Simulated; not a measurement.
# BAs (P1): single point with PBE

Aim: the single point of BAs with PBE.

Program: an electronic-structure code. These are calculated values, not measurements. Logs are shortened: lines on timing, memory, paths and dates and some standing lists are left out, and cuts for length are marked.

### 1 The cell of the first run

The typed cell holds 2 atoms: a = 3.523 Å, b = 3.445 Å, c = 3.382 Å, α = 59.56°, β = 56.29°, γ = 55.56°.

### 2 Single point, PBE

Input file input.yaml:

```yaml
crystal:
  lattice:
    - [0.1123161678, 2.4647495832, 2.51496543]
    - [2.332098063, 0.093169503, 2.53373667]
    - [2.3129274792, 2.4647256744, 0.11013733]
  atoms:
    - { symbol: B, position: [0.0160052, 0.98428124, 0.98121071] }
    - { symbol: As, position: [0.7339948, 0.76571876, 0.76878929] }
hamiltonian:
  xc: pbe
  pseudopotentials: { kind: paw }
kpoints:
  mp_grid: { grid: [10, 10, 10] }
scf:
  occupations: { method: fermi_dirac, width: 0.05 }
output:
  forces: true
  stress: true
  eigenvalues: true
```

Potentials or basis: built-in PAW.

The run is started by

```console
> dft run input.yaml --threads 2 --pin off --max-ram 5632MiB --backend cpu --events-out ev --progress --plain --runs-dir out
```

What it wrote:

```text
Warning: RAYON_NUM_THREADS=2 ignored (pool sized by the plan → 2); use --threads N
Engine: dft, x86_64-unknown-linux-gnu
Pseudopotentials: kind: paw
Pseudopotential: B, paw, valence charge 3, recommended cutoff 420 eV (normal), B.paw
Pseudopotential: As, paw, valence charge 15, recommended cutoff 420 eV (normal), As.paw
Functional definition: PBE
  parameter kappa = 0.804
  parameter beta = 0.06672455060314922
  exchange = pbe_x(kappa = kappa, mu = beta*pi^2/3)
  correlation = pbe_c(beta = beta)
Crystal: 2 atoms, lattice volume = 27.025 Å³
Basis set: ecut = 420 eV, 539 PW (Γ), exchange–correlation on 48×48×48 points (8 copies of the dense FFT grid, shifted against one another)
Bands: 13, of which v1, the nominal top of the filled ones, is band 9 counted from 1 (8 counted from 0)
Symmetry: 1 space group operations
Space group: P1 (ITA 1), of the structure as read, at distance tolerance 3.0e-5 Å
k-points: 504 of 1000 (time reversal used)
Non-local potential: B, projectors of the file, l = 0: 2, l = 1: 2, l = 2: 1
Non-local potential: As, projectors of the file, l = 0: 2, l = 1: 2, l = 2: 3, l = 3: 1
PAW form: soft (Blöchl's): semilocal exchange-correlation on the pseudo side does not see the compensation charge
PAW one-centre angular grid: B, 110 points (default); XC on 64 Gauss nodes
PAW one-centre angular grid: As, 590 points (default); XC on 64 Gauss nodes
Initial density: superposition of atomic densities (neutral atoms: chi_scale 0, normalization atom), corrected by the library's trained network
Initial wavefunctions: pseudopotential atomic-orbital guess
Functional: x = pbe(κ = 0.804, μ = 0.2195149727645171), c = pbe(β = 0.06672455060314922)
SCF iter   1: F=—  HF=-5011.790336 eV  |F-HF|=—  |Δ(HF+E_count)|=         —  Δρ=1.57e-3  dr2=4.93e-4  ethr=1.77e-3  ⟨swp⟩=5.4  Hψ=38404  notcnv=0
preconditioner: auto → Kerker (q_TF=auto, 2.550 Å⁻¹)  [metal: Δε(μ)=0.050 eV  Ē_g=12.376 eV  σ=0.050 eV  W_gap=0.24  n_scr=10 (ndim 8)  ℏωp=20.2 eV  f_vac=0.000  D(μ)=0.11/eV (n_scr^D=0)]
SCF iter   2: F=—  HF=-5011.790337 eV  |F-HF|=—  |Δ(HF+E_count)|=   9.51e-7  Δρ=9.86e-4  dr2=2.17e-4  ethr=2.74e-6  ⟨swp⟩=1.2  Hψ=10800  notcnv=0
SCF iter   3: F=—  HF=-5011.790417 eV  |F-HF|=—  |Δ(HF+E_count)|=   7.95e-5  Δρ=2.66e-4  dr2=2.66e-5  ethr=1.21e-6  ⟨swp⟩=2.0  Hψ=11090  notcnv=0
SCF iter   4: F=—  HF=-5011.790386 eV  |F-HF|=—  |Δ(HF+E_count)|=   3.06e-5  Δρ=1.48e-4  dr2=6.35e-6  ethr=1.48e-7  ⟨swp⟩=2.0  Hψ=10987  notcnv=0
SCF iter   5: F=—  HF=-5011.790387 eV  |F-HF|=—  |Δ(HF+E_count)|=   1.17e-6  Δρ=5.24e-5  dr2=7.98e-7  ethr=3.53e-8  ⟨swp⟩=2.0  Hψ=11090  notcnv=0
SCF iter   6: F=—  HF=-5011.790387 eV  |F-HF|=—  |Δ(HF+E_count)|=   2.25e-7  Δρ=1.90e-5  dr2=1.05e-7  ethr=4.43e-9  ⟨swp⟩=3.0  Hψ=11392  notcnv=0
SCF iter   7: F=-5011.790387 eV  HF=-5011.790387 eV  |F-HF|=1.14e-8  |Δ(HF+E_count)|=   1.20e-8  Δρ=6.82e-6  dr2=1.33e-8  ethr=5.56e-10  ⟨swp⟩=4.0  Hψ=21761  notcnv=0
SCF 1 converged in 7 iterations: F = -5011.790387 eV  dr2 = 1.33e-8
SCF converged after 7 iterations
Free energy (F): -5011.790387 eV
Harris-Foulkes:  -5011.790387 eV  (|F-HF|=1.14e-8)
Internal energy: -5011.789543 eV  (E = F + TS)
E sigma→0 (E₀):  -5011.789965 eV
Entropy (-TS):   -0.000844 eV (-0.422 meV/atom)
Fermi energy:    11.627118 eV
--- Per-component energies (eV) ---
  E_band       = -208.276360
  E_kinetic    = 152.271946
  E_local      = -1685.633382  (includes V_loc(G=0)·N_el)
  E_nonlocal   = -657.730706
  E_hartree    = 936.752636
  E_xc         = -111.461740
  E_vxc        = -117.703494  (∫ρ·V_xc dr)
  E_paw        = -1915.260951  (= ΣΔE_a)
  E_vpaw       = 227.009707  (= ΣTr[D̂ρ^β])
  E_aug_tail   = 0.000005  (compensation charges beyond the density's cutoff)
  E_ewald      = -1730.727351
  E_smearing   = -0.000844  (= −TS)
  E_closure    = 0.000000  (closes the sum)
  Σ components = -5011.790387   (vs F -5011.790387, Δ=0.00e0)
--- Forces (eV/Å), atoms counted from 1 ---
  atom   1  B      2.18125350    -0.27753528    -0.36921699
  atom   2  As    -2.18127699     0.27753158     0.36921750
  max |Σ_I F_I| component: 2.35e-5 eV/Å
--- Stress (GPa, compression-positive) ---
       11.314783      -8.296965      -9.796526
       -8.296964       3.645769       2.502018
       -9.796525       2.502017      -1.347994
  P = ⅓ Tr σ = 4.5375 GPa (45.375 kbar)
--- Band table (eV; the first three rows and the last of 504) ---
  k-point 0: bands = ["-24.5911", "-24.5881", "-24.5805", "-24.5677", "-24.5593", "-4.2264", "9.9204", "11.8194", "12.1360", "13.7237", "14.2982", "15.1850", "16.5853"]
  k-point 1: bands = ["-24.5905", "-24.5872", "-24.5801", "-24.5678", "-24.5591", "-4.0545", "9.6721", "10.5055", "11.5968", "13.8513", "14.6320", "15.7306", "17.2938"]
  k-point 2: bands = ["-24.5892", "-24.5853", "-24.5789", "-24.5680", "-24.5582", "-3.5480", "8.0124", "9.1544", "11.0420", "13.7135", "15.2368", "16.3200", "18.6193"]
  k-point 503: bands = ["-24.5841", "-24.5828", "-24.5784", "-24.5664", "-24.5573", "-1.6943", "2.1163", "9.9190", "10.1021", "14.5324", "15.4503", "18.1871", "20.5422"]
```

It took 13 s on 2 threads of Intel Xeon at 2.70GHz, shared host; peak memory 0.52 GiB.

What came out:

```yaml
Free_energy: -5011.7904 eV
Pressure: 4.5 GPa
Largest_force: 2.230 eV/Å
Band_gap_on_the_k_mesh: none (metal or under the smearing width)
```

Forces in eV/Å, atoms in the order of the input:
```
B    2.181 -0.278 -0.369
As  -2.181  0.278  0.369
```

Stress tensor (GPa, compression positive):
```
11.31 -8.30 -9.80
-8.30  3.65  2.50
-9.80  2.50 -1.35
```

Caveat: forces of over 1 eV/Å show positions far from the minimum, so gaps and moduli don't describe the material at rest.
